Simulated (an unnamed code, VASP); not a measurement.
**TiSi in VASP and in the unnamed code**

File INCAR:

```
SYSTEM = TiSi
  ALGO = Fast
  EDIFF = 1E-6
  ENCUT = 520
  GGA = PS
  ISIF = 2
  ISMEAR = -1
  LASPH = .TRUE.
  LCHARG = .FALSE.
  LREAL = .FALSE.
  LWAVE = .FALSE.
  NELM = 100
  PREC = Accurate
  SIGMA = 0.05
```

The input KPOINTS:

```
k-points
0
G
  7 10 10
  0 0 0
```

POSCAR

```
TiSi
1.0
    3.7989490000      0.0000000000      0.0000000000
    0.0000000000      1.8066970000      2.1394810000
    0.0000000000     -1.8066970000      2.1394810000
Ti Si
1 1
Direct
    0.0000000000      0.0448360000      0.0448360000
    0.5000000000      0.5566640000      0.5566640000
```

File input.yaml:

```yaml
crystal:
  lattice:
    - [3.798949, 0.0, 0.0]
    - [0.0, 1.806697, 2.139481]
    - [0.0, -1.806697, 2.139481]
  atoms:
    - { symbol: Ti, position: [0.0, 0.044836, 0.044836] }
    - { symbol: Si, position: [0.5, 0.556664, 0.556664] }
hamiltonian:
  xc: pbesol
  pseudopotentials: { kind: paw }
kpoints:
  mp_grid: { grid: [7, 10, 10] }
scf:
  occupations: { method: fermi_dirac, width: 0.05 }
output:
  forces: true
  stress: true
  eigenvalues: true
```

The cell comes from a database or a generator and needn't be the stable form of this composition.

Alike in both runs: task single point; functional PBEsol; k mesh 7 × 10 × 10; occupations fermi-dirac, width 0.05 eV; no spin polarisation.

|  | VASP | unnamed code |
| --- | --- | --- |
| version | VASP 6.6.1 | unnamed code |
| potentials or method | VASP PAW PBE potentials, release 64 (Ti_sv, Si) | unnamed-code PAW |
| plane-wave cutoff (eV) | 520 | 420 |
| valence electrons in the cell | 16 | 16 |

```csv
,VASP,unnamed code,unnamed code less VASP
gap on the k mesh at the Fermi level (eV),none,none,-
pressure (GPa),-4.4,-4.5,-0.06
largest component of the traceless stress (GPa),1.00,0.93,-0.073
rms of the force components (eV/Å),0.024,0.024,-0.0002
```

Atom by atom the forces differ by 0.000 eV/Å (rms over components). A gap of «none» marks a metal or a gap that the smearing closes.

Caveats: the PAW data sets were made with another functional, which shifts forces and pressure a little (VASP); the PAW data sets come from PBE, with cores solved anew for the run's functional, which leaves a small shift of forces and pressure (unnamed code).

Cost of the runs:

- unnamed code: 3.7 s of wall time on 2 threads of an Arm Neoverse V1, started by `dft run input.yaml --threads 2 --pin off --max-ram 5632MiB --backend cpu --events-out ev --progress --plain --runs-dir out`.

Each time is that of a single run on a host shared with other jobs, which can slow it. A time includes anything else that the run computed. The unnamed code was a development build.
